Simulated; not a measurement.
## TiGeSb: hydrostatic pressure series

Computed with an electronic-structure code, DFT PBEsol, scalar-relativistic, plane waves, PAW. Settings: 420 eV cutoff, 10×10×6 k-mesh, Gaussian smearing of 0.10 eV, no spin polarisation.

The relaxed crystal:

```
CELL_PARAMETERS angstrom
3.67434 0.00000 0.00000
0.00000 3.67434 0.00000
0.00000 0.00000 8.14575
ATOMIC_POSITIONS crystal
Ti 0.50000 0.00000 0.24761
Ti 0.00000 0.50000 0.75239
Ge 0.00000 0.00000 0.00000
Ge 0.50000 0.50000 0.00000
Sb 0.50000 0.00000 0.61620
Sb 0.00000 0.50000 0.38380
```

Cell and atoms are relaxed at each pressure within the symmetry of the start, at zero temperature, so transitions that lower the symmetry aren't seen. The k-mesh given is that at zero pressure and may differ at others.

Problem. Give the structure at -3 GPa.

Solution.
```
CELL_PARAMETERS angstrom
3.70965 0.00000 0.00000
0.00000 3.70965 0.00000
0.00000 0.00000 8.22590
ATOMIC_POSITIONS crystal
Ti 0.50000 0.00000 0.24741
Ti 0.00000 0.50000 0.75259
Ge 0.00000 0.00000 0.00000
Ge 0.50000 0.50000 0.00000
Sb 0.50000 0.00000 0.61650
Sb 0.00000 0.50000 0.38350
```
Symmetry: P4/nmm, No. 129, tetragonal system. The conventional cell has a = 3.710 Å, b = 3.710 Å, c = 8.226 Å, α = 90.00°, β = 90.00°, γ = 90.00°. Ti (site symmetry 4mm) is surrounded by 4 Ge at 2.75 Å and 5 Sb at 2.85 to 3.04 Å. Around Ge (site symmetry -4m2) lie 4 Ge at 2.62 Å and 4 Ti at 2.75 Å. Sb (site symmetry 4mm) is surrounded by 5 Ti at 2.85 to 3.04 Å and 4 Sb at 3.25 Å.

Run times: 7 of the runs behind this (inputs of 6 atoms) took 1.9 to 3.3 min of wall time each (median 2.7 min), on one thread of Arm Neoverse V1 or Arm Neoverse V2. For example: PBEsol cell relaxation, 3.3 min. Launch command: `dft run input.yaml --threads 1 --pin off --max-ram 2560MiB --backend cpu --events-out ev --progress --plain --runs-dir out`. The hosts were shared, and the program was a development build.
